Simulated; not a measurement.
**AlGaN$_{2}$: generalised stacking fault**

All numbers below come from an electronic-structure code, DFT r2SCAN, scalar-relativistic, plane waves, PAW. Cutoff 500 eV, Γ-centred 8×8×3 k-points, Gaussian smearing of 0.05 eV. No spin polarisation. Energies are free energies at this smearing, counted from the undisturbed cell; pressure is positive in compression.

Reference structure (as given, not relaxed at this level; it stands at -0.4 GPa, and it needn't be the usual structure):

```
Al Ga N
1.0
    -3.14528    0.00000    0.00000
    -1.57264   -2.72389    0.00000
     0.00000    0.00000   10.19379
Al Ga N
2 2 4
Direct
  0.00000 0.00000 0.34738
  0.00000 0.00000 0.84738
  0.66667 0.66667 0.09634
  0.66667 0.66667 0.59634
  0.66667 0.66667 0.90365
  0.66667 0.66667 0.40365
  0.00000 0.00000 0.16183
  0.00000 0.00000 0.66183
```

The cut lies on the cell's a–b face, a (0 0 1) plane (indices in the standard cell, whose axes needn't be the Cartesian ones shown) of area 8.57 Å², between layers 1.96 Å apart. Vector c is tilted by f times 1·a + 1·b (length 5.448 Å) with the atoms' Cartesian places fixed: one unrelaxed fault a cell.

| f | γ (mJ/m²) |
| --- | --- |
| 0.0000 | 0 |
| 0.0833 | 380 |
| 0.1667 | 1404 |
| 0.2500 | 2469 |
| 0.3333 | 2854 |
| 0.4167 | 2672 |
| 0.5000 | 2631 |
| 0.5833 | 3071 |
| 0.6667 | 3462 |
| 0.7500 | 2867 |
| 0.8333 | 1520 |
| 0.9167 | 393 |

(1) Predict the shear traction, the slope of γ along the slip (GPa) at each point.

Results:

(1)
```csv
f,"shear traction, the slope of γ along the slip (GPa)"
0.0000,0.0
0.0833,16.5
0.1667,26.2
0.2500,17.5
0.3333,0.0
0.4167,-5.0
0.5000,4.6
0.5833,12.8
0.6667,0.0
0.7500,-24.9
0.8333,-30.4
0.9167,-17.4
```

Cost: 12 runs of about 7.9 core-minutes in all, on Arm Neoverse V1 (shared hosts).